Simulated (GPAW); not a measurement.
# NbRh (P4/mmm) in GPAW: phonons with PBEsol+D4

Aim: the phonons of NbRh with PBEsol+D4.

Everything below comes from runs of GPAW 26.7.0. Logs are shortened: lines on timing, memory, paths and dates and some standing lists are left out, and cuts for length are marked. The log counts tension as positive stress, the text compression.

### Step 1. The crystal as given

It takes space group P4/mmm (No. 123, tetragonal). The conventional cell has a = 2.842 Å, b = 2.842 Å, c = 3.809 Å, α = 90.00°, β = 90.00°, γ = 90.00°. Rh (site symmetry 4/mmm) has 8 Nb at 2.77 Å and 4 Rh at 2.84 Å as nearest neighbours. Around Nb (site symmetry 4/mmm) lie 8 Rh at 2.77 Å and 4 Nb at 2.84 Å.

### Step 2. Phonons, PBEsol+D4

The input, run.py:

```python
import json
import numpy as np
from ase import Atoms
from ase.calculators.mixing import SumCalculator
from ase.constraints import FixSymmetry
from ase.io import write
from ase.optimize import BFGS
from dftd4.ase import DFTD4
from phonopy import Phonopy
from phonopy.structure.atoms import PhonopyAtoms
from gpaw import GPAW, PW, setup_paths

setup_paths.insert(0, '.')

atoms = Atoms(['Rh', 'Nb'],
              cell=[[2.842, 0.0, 0.0],
                    [0.0, 2.842, 0.0],
                    [0.0, 0.0, 3.809]],
              scaled_positions=[[0.5, 0.5, 0.5],
                                [0.0, 0.0, 0.0]],
              pbc=True)

calc = GPAW(mode=PW(510),
            xc='PBEsol',
            kpts={'size': (9, 9, 7), 'gamma': True},
            occupations={'name': 'fermi-dirac', 'width': 0.05},
            nbands=27,
            convergence={'density': 1e-06, 'eigenstates': 1e-09},
            maxiter=150,
            txt='gpaw.txt')
atoms.calc = SumCalculator([calc, DFTD4(method='pbesol')])
atoms.set_constraint(FixSymmetry(atoms))
BFGS(atoms, trajectory='relax.traj', logfile='-').run(fmax=0.005, steps=40)
atoms.set_constraint()
energy = atoms.get_potential_energy()
forces = atoms.get_forces()
stress = atoms.get_stress()
calc.write('gs.gpw')
write('result.traj', atoms)
print('Cell:', atoms.cell.cellpar().round(4))
print(atoms.get_scaled_positions().round(5))

def force_constants(scale):
    unit = PhonopyAtoms(symbols=atoms.get_chemical_symbols(), cell=atoms.cell[:] * scale**(1 / 3),
                        scaled_positions=atoms.get_scaled_positions())
    ph = Phonopy(unit, supercell_matrix=np.diag([1, 1, 1]), primitive_matrix=np.eye(3), symprec=1e-4)
    ph.generate_displacements(distance=0.01)
    forces = []
    for i, sc in enumerate(ph.supercells_with_displacements):
        a = Atoms(sc.symbols, cell=sc.cell, scaled_positions=sc.scaled_positions, pbc=True)
        c = GPAW(mode=PW(510),
                 xc='PBEsol',
                 kpts={'size': (9, 9, 7), 'gamma': True},
                 occupations={'name': 'fermi-dirac', 'width': 0.05},
                 nbands=27,
                 convergence={'density': 1e-06, 'eigenstates': 1e-09},
                 maxiter=150,
                 txt=f'disp-{scale:.3f}-{i:02d}.txt')
        a.calc = SumCalculator([c, DFTD4(method='pbesol')])
        f = a.get_forces()
        forces.append(f - f.mean(axis=0))
        print(f'displacement {i}: drift', f.mean(axis=0).round(5), flush=True)
    ph.forces = forces
    ph.produce_force_constants()
    ph.symmetrize_force_constants()
    return ph

qpoints = [[0.0, 0.0, 0.0]]
results = {}
for scale in [1.0]:
    ph = force_constants(scale)
    ph.run_qpoints(qpoints)
    nu = ph.qpoints.frequencies * 33.35641  # THz to cm^-1
    results[f'{scale:.3f}'] = nu.tolist()
    for qp, f in zip(qpoints, nu):
        print(scale, np.round(qp, 4), f.round(2))
json.dump(results, open('phonons.json', 'w'))
```

Potentials or basis: PAW data sets generated in the run's folder for this functional, pw.

Run with:

```bash
$ gpaw-setup -f PBEsol Nb Rh
$ OMP_NUM_THREADS=1 python run.py
```

gpaw.txt:

```text
__  _  _
 | _ |_)|_||  |
 |__||  | ||/\| - 26.7.0

Input parameters:
  mode=PW(ecut=510.0),
  convergence={'density': 1e-06, 'eigenstates': 1e-09},
  kpts=MonkhorstPack(size=(9, 9, 7), gamma=True),
  maxiter=150,
  nbands=27,
  occupations=Occupations(name='fermi-dirac', width=0.05),
  xc=XC(name='PBEsol')

Diagonalizing LCAO Hamiltonian
Converting LCAO to pw mode
   .------.
  /|      |
 * |      |
 | | Rh   |
 | |      |
 | .------.
 |/      /
 Nb-----*

Atoms  # Å, Bohr magnetons
|   | symbol |        x |        y |         z |    initial magnetic moments |
|---|--------|----------|----------|-----------|-----------------------------|
| 0 |     Rh | 1.421000 | 1.421000 |  1.904500 | ( 0.0000,  0.0000,  0.0000) |
| 1 |     Nb | 0.000000 | 0.000000 | -0.000000 | ( 0.0000,  0.0000,  0.0000) |

Unit cell  # Å
| periodic |        x |        y |        z |  lengths |    angles |
|----------|----------|----------|----------|----------|-----------|
|      yes | 2.842000 | 0.000000 | 0.000000 | 2.842000 | 90.000000 |
|      yes | 0.000000 | 2.842000 | 0.000000 | 2.842000 | 90.000000 |
|      yes | 0.000000 | 0.000000 | 3.809000 | 3.809000 | 90.000000 |

Number of symmetries: 16
Symmetry operations  # r_c * U_cc + t_c -> r_c
|    | kind |            matrix            |
|----|------|------------------------------|
|  0 |  E   |  1, 0, 0,  0, 1, 0,  0, 0, 1 |
|  1 |  σ   |  1, 0, 0,  0, 1, 0,  0, 0,-1 |
|  2 |  σ   |  1, 0, 0,  0,-1, 0,  0, 0, 1 |
|  3 |  C2  |  1, 0, 0,  0,-1, 0,  0, 0,-1 |
|  4 |  σ   |  0, 1, 0,  1, 0, 0,  0, 0, 1 |
|  5 |  C2  |  0, 1, 0,  1, 0, 0,  0, 0,-1 |
|  6 |  C4  |  0, 1, 0, -1, 0, 0,  0, 0, 1 |
|  7 |  S4  |  0, 1, 0, -1, 0, 0,  0, 0,-1 |
|  8 |  C4  |  0,-1, 0,  1, 0, 0,  0, 0, 1 |
|  9 |  S4  |  0,-1, 0,  1, 0, 0,  0, 0,-1 |
| 10 |  σ   |  0,-1, 0, -1, 0, 0,  0, 0, 1 |
| 11 |  C2  |  0,-1, 0, -1, 0, 0,  0, 0,-1 |
| 12 |  σ   | -1, 0, 0,  0, 1, 0,  0, 0, 1 |
| 13 |  C2  | -1, 0, 0,  0, 1, 0,  0, 0,-1 |
| 14 |  C2  | -1, 0, 0,  0,-1, 0,  0, 0, 1 |
| 15 |  i   | -1, 0, 0,  0,-1, 0,  0, 0,-1 |

BZ-sampling:
  Number of BZ points: 567
  Number of IBZ points: 60

  Monkhorst-Pack size: [9, 9, 7]
  Monkhorst-Pack shift: [0, 0, 0]

K-points  # in reciprocal-cell coordinates
|     |                                coordinates |     weight |
|-----|--------------------------------------------|------------|
|   0 | (  0.00000000,   0.00000000,   0.00000000) | 0.00176367 |
|   1 | (  0.00000000,   0.00000000,   0.14285714) | 0.00352734 |
|   2 | (  0.00000000,   0.00000000,   0.28571429) | 0.00352734 |
|   3 | (  0.00000000,   0.00000000,   0.42857143) | 0.00352734 |
|   4 | (  0.11111111,   0.00000000,   0.00000000) | 0.00705467 |
|   5 | (  0.11111111,   0.00000000,   0.14285714) | 0.01410935 |
|   6 | (  0.11111111,   0.00000000,   0.28571429) | 0.01410935 |
|   7 | (  0.11111111,   0.00000000,   0.42857143) | 0.01410935 |
|   8 | (  0.11111111,   0.11111111,   0.00000000) | 0.00705467 |
|   9 | (  0.11111111,   0.11111111,   0.14285714) | 0.01410935 |
| ... |                                            |            |
|  59 | (  0.44444444,   0.44444444,   0.42857143) | 0.01410935 |

Plane wave coefficients: 823
Cutoff: 510.0 eV

Spin-components: 1 (collinear spins)
Bands:           27
Projectors:      12
Spin-degeneracy: 2
Datatype:        complex128

Parallelization:
  kpt:    1
  domain: 1
  band:   1

Density:
  Valence electrons: 28.0
  Components: 1
  Grid points: [15 15 20]
  Charge: 0.0  # |e|

Potential:
  Grid points: [15 15 20]

species:
  Rh:
    name:    Rhodium
    Z:       45.0
    valence: 15
    core:    30
    charge:  0.0  # [|e|]
    compensation charges:
      type: gauss
      rc: 0.38  # [Å]
      lmax: 2
    cutoffs:
      filter: 2.48  # [Å]
      core: 2.35  # [Å]
    projectors
    | kind |    occ | energy [eV] | rcut [Å] |
    |------|--------|-------------|----------|
    |   5s |  1.000 |      -4.322 |    1.270 |
    |   4p |  6.000 |     -50.387 |    1.381 |
    |   5p |  0.000 |      -0.797 |    1.381 |
    |   4d |  8.000 |      -5.955 |    1.244 |
    |    s |        |      22.889 |    1.270 |
    |    d |        |      21.257 |    1.244 |

    Using partial waves for Rh as LCAO basis

  Nb:
    name:    Niobium
    Z:       41.0
    valence: 13
    core:    28
    charge:  0.0  # [|e|]
    compensation charges:
      type: gauss
      rc: 0.40  # [Å]
      lmax: 2
    cutoffs:
      filter: 2.35  # [Å]
      core: 1.51  # [Å]
    projectors
    | kind |    occ | energy [eV] | rcut [Å] |
    |------|--------|-------------|----------|
    |   4s |  2.000 |     -58.318 |    1.323 |
    |   5s |  1.000 |      -4.011 |    1.323 |
    |   4p |  6.000 |     -34.497 |    1.323 |
    |   5p |  0.000 |      -1.086 |    1.323 |
    |   4d |  4.000 |      -3.056 |    1.244 |
    |    d |        |      24.155 |    1.244 |

    Using partial waves for Nb as LCAO basis

Reference energy: -233918.273444  # eV

eigensolver:
  PPCG
  Converge bands: occupied
  niter=2

density mixing:
  MSR1-Mixer
  Pratt-step length: 0.05
  Maximum mixing coefficient: 0.75
  Old densities: 10
  SVD Regularization: 0.005
  Good broyden scale: 1.0
  Trust region scale: 1.0
  Backstep threshold: 4.0
  History deletion threshold: 6.0
  Fourier metric: weight=20.0, sigma=0.015

occupation numbers:
  Fermi-Dirac:
    width: 0.0500  # eV

poisson solver:
  ecut: 4080.0  # eV

xc functional:
  name: PBEsol with 2 nearest neighbor stencil

convergence criteria:
- Maximum integral of absolute [dens]ity change: 1e-06 electrons / valence electron
- Maximum integral of absolute [eigenst]ate change: 1e-09 eV^2 / valence electron
- Maximum [total energy] change in last 3 cyles: 0.0005 eV / valence electron
maximum number of iterations: 150

SCF iterations
|iter     | |      energy | eigst |  dens |
|---------|-|-------------|-------|-------|
|iter:   1| |  -21.497866 | +0.17 |       |
|iter:   2| |  -21.241367 | -2.44 | -1.04 |
|iter:   3| |  -20.192041 | -1.53 | -1.08 |
|iter:   4| |  -20.483535 | -2.11 | -1.60 |
|iter:   5| |  -20.114755 | -2.56 | -1.38 |
|iter:   6| |  -20.113296 | -3.67 | -2.21 |
|iter:   7| |  -20.113143c| -4.25 | -2.57 |
|iter:   8| |  -20.113174c| -5.90 | -3.55 |
|iter:   9| |  -20.113180c| -6.67 | -3.96 |
|iter:  10| |  -20.113181c| -7.67 | -4.33 |
|iter:  11| |  -20.113181c| -9.23c| -5.12 |
|iter:  12| |  -20.113181c| -9.14c| -5.73 |
|iter:  13| |  -20.113181c|-10.15c| -6.86c|

Converged in 13 steps
Energy contributions relative to reference atoms: (reference = -233918.273444)

Energy contributions:
  Kinetic:          -6.818548
  Coulomb:          -0.600307
  Zero:             -0.109885
  External:          0.000000
  Xc:              -12.578261
  Entropy:          -0.012360
  Spinorbit:         0.000000
  ----------------------------
  Free energy:     -20.119361
  Extrapolated:    -20.113181

dipole moment: (-10.426335, -10.426335, 13.973932)  # |e|*Ang

Fermi level: 12.034
Eigenvalues  # (at kpt = [0.000, 0.000, 0.000])
| band index |      eig [eV] | occ [0-2] |
|------------|---------------|-----------|
|          0 |       -42.727 |     2.000 |
|        ... |               |           |
|          6 |       -18.333 |     2.000 |
|          7 |         4.937 |     2.000 |
|          8 |         6.549 |     2.000 |
|          9 |         7.040 |     2.000 |
|         10 |         9.797 |     2.000 |
|         11 |         9.797 |     2.000 |
[... 8 lines left out ...]
|         20 |        24.175 |     0.000 |
|         21 |        26.119 |     0.000 |
|        ... |               |           |
|         26 |        33.535 |     0.000 |

No gap
No difference between direct/indirect transitions

Forces  # eV/Ang
|       x |       y |       z |
|---------|---------|---------|
| 0.00000 | 0.00000 | 0.00000 |  # Rh   0
| 0.00000 | 0.00000 | 0.00000 |  # Nb   1

Stress tensor  # eV/Ang^3
|        x |        y |         z |
|----------|----------|-----------|
| 0.013116 | 0.000000 |  0.000000 |
| 0.000000 | 0.013116 |  0.000000 |
| 0.000000 | 0.000000 | -0.008681 |

# Writing to gs.gpw (mode='')
```

stdout:

```text
Step          Energy          fmax
BFGS:    0      -20.767108        0.000000
Cell: [ 2.842  2.842  3.809 90.    90.    90.   ]
[[0.5 0.5 0.5]
 [0.  0.  1. ]]
displacement 0: drift [-3.e-05  0.e+00 -6.e-05]
displacement 1: drift [-0.  0.  0.]
1.0 [0. 0. 0.] [ -0.     0.     0.   154.92 154.92 213.35]
```

It took 2.7 min on 1 thread of AMD EPYC 7R43 (Zen 3), shared host; peak memory 0.33 GiB.

Results:

```
Free energy                   : -20.7733 eV
Pressure after relaxing       : -4.1 GPa
Band gap on the k mesh        : none (metal or under the smearing width)
Highest phonon frequency at Γ : 213 cm⁻¹
Dispersion energy per atom    : -0.327 eV
```

Stress tensor (GPa, compression positive):
```
-5.24  0.00  0.00
 0.00 -5.24  0.00
 0.00  0.00 -1.80
```

Final structure:
```yaml
crystal:
  lattice:
    - [2.84200, 0.00000, 0.00000]
    - [0.00000, 2.84200, 0.00000]
    - [0.00000, 0.00000, 3.80900]
  atoms:
    - { symbol: Rh, position: [0.50000, 0.50000, 0.50000] }
    - { symbol: Nb, position: [0.00000, 0.00000, 0.00000] }
```

Phonon frequencies in cm⁻¹ (negative: imaginary):
```
              q point        frequencies
(0.000, 0.000, 0.000)  0 0 0 155 155 213
```

Caveat: the cell is more than 3 GPa from zero pressure, which shifts response properties; the cutoff is short for stress and forces, so pressures can be off by a GPa or more; pairwise dispersion overbinds metals, which lowers pressure and volume.
